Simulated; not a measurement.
Theory: DFT PBE, scalar-relativistic, plane waves, PAW. All cells share a 420 eV cutoff and Γ-centred k meshes spaced at most about 0.3 Å⁻¹ (about 0.25 or finer for metals, 2π included). No spin polarisation in the final relaxations.

Temperature and zero-point effects are left out.

Compare these two cells of AlAs, each relaxed at this level.

A.

```
CELL_PARAMETERS angstrom
3.79097 0.00000 0.00000
-1.89549 3.28308 0.00000
0.00000 0.00000 5.96496
ATOMIC_POSITIONS crystal
Al 0.00000 0.00000 0.50000
Al 0.00000 0.00000 0.00000
As 0.66667 0.33333 0.75000
As 0.33333 0.66667 0.25000
```

B.

```
CELL_PARAMETERS angstrom
0.00000 2.86381 2.86381
2.86381 0.00000 2.86381
2.86381 2.86381 0.00000
ATOMIC_POSITIONS crystal
Al 0.00000 0.00000 0.00000
As 0.75000 0.75000 0.75000
```

**Question.** Which would you expect to be lower, and how large is the difference?

**Answer.** B is lower, by 245 meV/atom. A has the nickel arsenide type, space group P6_3/mmc (No. 194), 18.6 Å³/atom and no gap on its mesh; B has the zinc blende type, space group F-43m (No. 216), 23.5 Å³/atom and a gap of 1.50 eV. Counting As atoms around Al (those within 1.25 times the shortest such distance or 1.15 times the sum of covalent radii), A has Al 6 and B has Al 4. The lower one is the more open, so pressure narrows the difference. In A, Al has 6 As at 2.65 Å and 2 Al at 2.98 Å; As is surrounded by 6 Al at 2.65 Å. In B, around Al lie 4 As at 2.48 Å; As has 4 Al at 2.48 Å. Origin: A is a Materials Project cell, relaxed; B is a cell as deposited in COD, relaxed.

Kohn–Sham gaps at this level usually fall short of measured ones.

Timing: of two of the runs behind this (PBE cell relaxation; inputs of 2 to 4 atoms), the shorter took 8.2 s of wall time and the longer 41 s, on one thread of Arm Neoverse V1. Launch command: `dft run input.yaml --threads 1 --pin off --max-ram 2560MiB --backend cpu --events-out ev --progress --plain --runs-dir out`. The hosts were shared with other jobs. The program was a development build.
